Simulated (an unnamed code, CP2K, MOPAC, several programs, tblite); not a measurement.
Energy against volume for a 4-atom cell of Zn2SeS (R3m) from a materials database, at fixed shape and fractional coordinates, computed by several methods (PBE and r2SCAN, where shown, with plane waves in the unnamed code); the cell shown is that of r2SCAN. With free coordinates or axes held, a curve is too stiff, and on another method's shape its minimum isn't the method's own volume. Space group R3m (No. 160), trigonal; conventional cell a = 3.908 Å, c = 19.162 Å, 21.12 Å³ an atom. Zn has 1 S at 2.33 Å and 3 Se at 2.42 Å; Zn has 3 S at 2.37 Å and 1 Se at 2.45 Å; Se has 4 Zn at 2.42–2.45 Å; S has 4 Zn at 2.33–2.37 Å. Calculated for a static, non-magnetic cell. Energies count from each curve's lowest point; fits are third-order Birch-Murnaghan.

```cif
data_structure
_symmetry_space_group_name_H-M 'P 1'
_symmetry_Int_Tables_number 1
_cell_length_a 6.7740
_cell_length_b 6.7740
_cell_length_c 6.7740
_cell_angle_alpha 33.529
_cell_angle_beta 33.529
_cell_angle_gamma 33.529
_cell_volume 84.47
loop_
_atom_site_label
_atom_site_type_symbol
_atom_site_fract_x
_atom_site_fract_y
_atom_site_fract_z
_atom_site_occupancy
Zn1 Zn 0.00377 0.00377 0.00377 1
Zn2 Zn 0.49639 0.49639 0.49639 1
Se1 Se 0.62444 0.62444 0.62444 1
S1 S 0.12539 0.12539 0.12539 1
```

**Question.** PBE/SZV (CP2K), on the shape of the cell shown, gives

| V (Å³/atom) | E (meV/atom) |
| --- | --- |
| 18.584 | 166.51 |
| 19.851 | 56.14 |
| 21.118 | 7.38 |
| 22.385 | 0.00 |
| 23.653 | 24.28 |

What equilibrium volume and bulk modulus follow?

**Answer.** V₀ = 21.97 Å³ an atom and B₀ = 74 GPa.

GFN2-xTB (tblite), on the shape of the cell shown, as a cluster of 108 atoms at the zone centre:
```
V (Å³/atom)  E (meV/atom)
     18.584        157.19
     19.851         71.39
     21.118         22.74
     22.385          1.07
     23.653          0.00
```
V₀ = 23.09 Å³ an atom and B₀ = 40 GPa. The lowest point lies at an end of the range, so the fit is barely bracketed.

r2SCAN, on the shape of its own relaxed cell:
```csv
V (Å³/atom),E (meV/atom)
19.851,19.01
20.485,4.50
21.118,0.00
21.752,4.01
22.385,15.25
```
V₀ = 21.12 Å³ an atom and B₀ = 72 GPa.

PM7 (MOPAC), on the shape of the cell shown, as a cluster of 108 atoms at the zone centre:

| V (Å³/atom) | E (meV/atom) |
| --- | --- |
| 18.584 | 111.53 |
| 19.851 | 28.10 |
| 21.118 | 0.00 |
| 22.385 | 8.93 |
| 23.653 | 50.09 |

The points scatter about the fit by more than 0.3 meV an atom, so no fit is quoted.

**Question.** PBE, on the shape of its own relaxed cell, gives
```tsv
V (Å³/atom)	E (meV/atom)
20.513	17.28
21.168	4.10
21.823	0.00
22.478	3.61
23.132	13.74
```
What equilibrium volume and bulk modulus follow?

**Answer.** V₀ = 21.83 Å³ an atom and B₀ = 63 GPa.

Wall-clock times, where recorded: PBE single point in the unnamed code (5 runs, 4 atoms), 3.9 to 4.1 s each on 2 threads; r2SCAN single point in the unnamed code (5 runs, 4 atoms), 9.8 to 12 s each on 2 threads. They ran on Arm Neoverse V1. The hosts were shared, and the unnamed code was a development build.
